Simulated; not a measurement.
## Run record: elastic constants by finite strains of TiRu (Pm-3m)

Computed with PBEsol, PAW on the program's default frozen-core files (fitted under PBE), scalar-relativistic; not a measurement.

Cell and atoms were relaxed beforehand by PAW with this functional.

Command:

```sh
dft run input.yaml --threads 1 --pin off --max-ram 2560MiB --backend cpu --events-out ev --progress --plain --runs-dir out
```

Input:

```yaml
crystal:
  lattice:
    - [3.04589944142, 0.0, 0.0]
    - [0.0, 3.04589944142, 0.0]
    - [0.0, 0.0, 3.04589944142]
  atoms:
    - { symbol: Ti, position: [0.5, 0.5, 0.5] }
    - { symbol: Ru, position: [0.0, 0.0, 0.0] }
kpoints:
  mp_grid: { grid: [16, 16, 16] }
scf:
  occupations: { method: fermi_dirac, width: 0.05 }
hamiltonian:
  xc: pbesol
  pseudopotentials: { kind: paw }
elastic:
  mode: relaxed_ion
  stencil: two_point
  amplitude: 0.0002
```

Output:

```
Warning: elastic: elastic.amplitude = 2e-4 is under 1e-3, the smallest value that the input manual advises. Under elastic.basis: reselect (the default) a strained cell's stress can jump where the strain carries plane waves across the cutoff. Elastic constants are stress differences divided by the amplitude, so the smaller the amplitude, the larger the error that such a jump leaves in a constant, and tightening ...
Warning: RAYON_NUM_THREADS=1 ignored (pool sized by the plan → 1); use --threads N
Engine: dft, aarch64-unknown-linux-gnu
Pseudopotentials: kind: paw
Pseudopotential: Ti, paw, valence charge 12, recommended cutoff 420 eV (normal), Ti.paw
Pseudopotential: Ru, paw, valence charge 16, recommended cutoff 420 eV (normal), Ru.paw
Functional definition: PBEsol
  exchange = pbesol_x
  correlation = pbesol_c
Crystal: 2 atoms, lattice volume = 28.258 Å³
Basis set: ecut = 420 eV, 515 PW (Γ), exchange–correlation on 48×48×48 points (8 copies of the dense FFT grid, shifted against one another)
Bands: 18, of which v1, the nominal top of the filled ones, is band 14 counted from 1 (13 counted from 0)
Symmetry: 48 space group operations
Space group: Pm-3m (ITA 221), of the structure as read, at distance tolerance 3.0e-5 Å
k-points: 165 of 4096
Non-local potential: Ti, projectors of the file, l = 0: 3, l = 1: 2, l = 2: 3, l = 3: 1
Non-local potential: Ru, projectors of the file, l = 0: 3, l = 1: 2, l = 2: 2, l = 3: 1
PAW form: soft (Blöchl's): semilocal exchange-correlation on the pseudo side does not see the compensation charge
PAW frozen core: Ti, regenerated for the run's functional, and the local potential with it (the file was generated under x = pbe(κ = 0.804, μ = 0.2195149727645171), c = pbe(β = 0.06672455060314922))
PAW frozen core: Ru, regenerated for the run's functional, and the local potential with it (the file was generated under x = pbe(κ = 0.804, μ = 0.2195149727645171), c = pbe(β = 0.06672455060314922))
[... 74 lines left out ...]
  E_vpaw       = -392.618426  (= ΣTr[D̂ρ^β])
  E_aug_tail   = -0.000065  (compensation charges beyond the density's cutoff)
  E_ewald      = -3410.602926
  E_core_change = 0.392680  (= ΣΔE_core)
  E_smearing   = -0.004862  (= −TS)
  E_closure    = 0.000000  (closes the sum)
  Σ components = -8291.913521   (vs F -8291.913521, Δ=0.00e0)
--- Forces (eV/Å), atoms counted from 1 ---
  atom   1  Ti     0.00000000     0.00000000     0.00000000
  atom   2  Ru    -0.00000000    -0.00000000    -0.00000000
  max |Σ_I F_I| component: 3.58e-29 eV/Å
--- Stress (GPa, compression-positive) ---
        0.005146       0.000000       0.000000
        0.000000       0.005146       0.000000
        0.000000       0.000000       0.005146
  P = ⅓ Tr σ = 0.0051 GPa (0.051 kbar)
--- Elastic constants: 2 strain directions × 2 members + reference (group order 48) ---
  dense FFT box of the reference and of every strained cell: 24×24×24
  strains applied: 11, 23; error gains: componentwise 1.00 (the most a stress slope's error grows in a printed constant), spectral 1.73 (1 for all six strains in a standard setting)
  C = ∂σ_k/∂η_j (tension-positive GPa; Voigt order 11 22 33 23 13 12):
       437.838    130.857    130.857     -0.000     -0.000     -0.000
       130.857    437.838    130.857     -0.000     -0.000     -0.000
       130.857    130.857    437.838     -0.000     -0.000     -0.000
        -0.000     -0.000      0.000     90.145      0.000      0.000
         0.000      0.000     -0.000      0.000     90.145      0.000
        -0.000      0.000      0.000      0.000      0.000     90.145
  reference stress σ⁰ (GPa):     -0.005     -0.005     -0.005     -0.000     -0.000     -0.000
  C* (energy form; C + prestress term) asymmetry max|C*_kj − C*_jk| = 8.527e-14 GPa — a small one proves nothing (zero by symmetry where the batch's group is 432, −43m or m−3m); a large one is finite-difference/SCF noise where ...
  moduli (Voigt/Reuss/Hill, GPa): K = 233.18/233.18/233.18   G = 115.48/107.97/111.73   E = 289.02   ν = 0.293
  mechanically stable: yes (min eigenvalue of sym C = 90.14 GPa)
  strain η (Voigt 11):  stress-route row diagonal C_11 = 437.84 GPa, energy-path curvature d²(F+E_count+ΔE)/dδ²/Ω₀ = 437.91 GPa
         δ    σ_11 (GPa)             F (eV)   n_scf  n_hpsi   n_pw
    -2.000e-4      -0.0926       -8291.9135206       7  119734    568   relax 0 steps, max|allowed force component| 1.64e-28 eV/Å
     2.000e-4       0.0825       -8291.9135206       5  106123    568   relax 0 steps, max|allowed force component| 5.92e-31 eV/Å
  strain η (Voigt 23):  stress-route row diagonal C_44 = 90.14 GPa, energy-path curvature d²(F+E_count+ΔE)/dδ²/Ω₀ = 90.01 GPa
         δ    σ_23 (GPa)             F (eV)   n_scf  n_hpsi   n_pw
    -2.000e-4      -0.0180       -8291.9135217       6  185749    568   relax 0 steps, max|allowed force component| 6.31e-30 eV/Å
     2.000e-4       0.0180       -8291.9135217       4  168536    568   relax 0 steps, max|allowed force component| 1.26e-29 eV/Å
```

The calculation finished and met its thresholds.

### Strained cells

Elastic constants of a crystal by Kohn-Sham DFT: slopes of the stress over finite engineering strains of the given cell, Voigt indices, Cartesian axes as in the input; stress of each strained cell less that at rest, tension positive.

| strain component | strain | stress xx (GPa) | stress yy (GPa) | stress zz (GPa) | stress yz (GPa) | stress xz (GPa) | stress xy (GPa) | relaxation steps |
| --- | --- | --- | --- | --- | --- | --- | --- | --- |
| xx | -0.0002 | -0.0875 | -0.0262 | -0.0262 | 0 | 0 | 0 | 0 |
| xx | 0.0002 | 0.0876 | 0.0262 | 0.0262 | 0 | 0 | 0 | 0 |
| yz | -0.0002 | 0 | 0 | 0 | -0.018 | 0 | 0 | 0 |
| yz | 0.0002 | 0 | 0 | 0 | 0.018 | 0 | 0 | 0 |

**Elastic constants**

```
Pressure at rest         : 0.005 GPa
Least elastic eigenvalue : 90.14 GPa
Elastically stable       : yes
```

```
index  elastic (GPa)
   11          437.8
   12          130.9
   44          90.14
```

**Elastic moduli**

Hill averages of a grain aggregate, Debye temperature from the mean sound speed over directions.

```
Bulk modulus                     : 233.2 GPa
Shear modulus                    : 111.7 GPa
Young modulus                    : 289 GPa
Poisson ratio                    : 0.2934
Bulk over shear modulus          : 2.087
Elastic anisotropy index         : 0.348
Least young modulus              : 239.6 GPa
Largest young modulus            : 377.6 GPa
Longitudinal sound speed         : 6608 m/s
Transverse sound speed           : 3573 m/s
Elastic debye temperature        : 488.1 K
Linear compressibility (x, y, z) : 1.429, 1.429, 1.429 1/TPa
Zener ratio                      : 0.5873
Cauchy pressure                  : 40.71 GPa
```

Caveats: frozen-core PAW files fitted under PBE, their cores solved anew for the functional of the run; responses of metals move with mesh and smearing; settings unsound, results are not properties of the crystal.

It took 68 s on 1 thread of Arm Neoverse V1 (shared host), peak memory 0.58 GiB.
